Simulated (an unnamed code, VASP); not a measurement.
# Ta2H: VASP beside the unnamed code

Contents of INCAR:

```
SYSTEM = Ta2H
ALGO = Normal ; EDIFF = 1E-7
ENCUT = 520 ; GGA = PE
ISIF = 2 ; ISMEAR = -1
LASPH = .TRUE. ; LCHARG = .FALSE.
LREAL = .FALSE. ; LWAVE = .FALSE.
NBANDS = 18 ; NELM = 100
PREC = Accurate ; SIGMA = 0.05
```

File KPOINTS:

```
k-points
0
G
  10 10 6
  0 0 0
```

POSCAR

```
Ta2H
1.0
    1.7318894467     -2.3871745824      0.0000000000
    1.7318894467      2.3871745824      0.0000000000
    0.0000000000      0.0000000000      4.7900840130
Ta H
2 1
Direct
    0.5000000000      0.0000000000      0.7354302300
    0.0000000000      0.5000000000      0.2645697700
    0.0000000000      0.0000000000      0.0000000000
```

input.yaml

```yaml
crystal:
  lattice:
    - [1.7318894467, -2.3871745824, 0.0]
    - [1.7318894467, 2.3871745824, 0.0]
    - [0.0, 0.0, 4.790084013]
  atoms:
    - { symbol: Ta, position: [0.5, 0.0, 0.73543023] }
    - { symbol: Ta, position: [0.0, 0.5, 0.26456977] }
    - { symbol: H, position: [0.0, 0.0, 0.0] }
hamiltonian:
  xc: pbe
  pseudopotentials: { kind: paw }
kpoints:
  mp_grid: { grid: [10, 10, 6] }
scf:
  occupations: { method: fermi_dirac, width: 0.05 }
output:
  forces: true
  stress: true
  eigenvalues: true
```

Change from the starting cell: volume scaled by 1.02.

Alike in both runs: task single point; functional PBE; k mesh 10 × 10 × 6; occupations fermi-dirac, width 0.05 eV; no spin polarisation.

|  | VASP | unnamed code |
| --- | --- | --- |
| version | VASP 6.6.1 | unnamed code |
| potentials or method | VASP PAW PBE potentials, release 64 (Ta_pv, H) | unnamed-code PAW |
| plane-wave cutoff (eV) | 520 | 420 |
| valence electrons in the cell | 23 | 27 |

VASP gave:

* gap on the k mesh at the Fermi level (eV): none
* pressure (GPa): -1.7
* largest component of the traceless stress (GPa): 0.64
* rms of the force components (eV/Å): 0.013

Problem. What did the unnamed code give for the same quantities?

Solution. gap on the k mesh at the Fermi level (eV): none; pressure (GPa): -1.8; largest component of the traceless stress (GPa): 0.61; rms of the force components (eV/Å): 0.005.

Atom by atom the forces differ by 0.008 eV/Å (rms over components). A gap of «none» marks a metal or a gap that the smearing closes. With one functional, cell and mesh, what is left measures potentials, basis and numerics. The two sets of potentials don't hold the same shells in valence.

The runs have no spin-orbit coupling, so splittings on Ta are missing.

Time and hardware:

- unnamed code: 3.2 s of wall time on 2 threads of an Intel Xeon at 2.7 GHz, started by `dft run input.yaml --threads 2 --pin off --max-ram 5120MiB --backend cpu --events-out ev --progress --plain --runs-dir out`.

Each run was timed once on a shared host, so it is rough. A time includes anything else that the run computed. The unnamed code was a development build. These times show the scale of the cost.
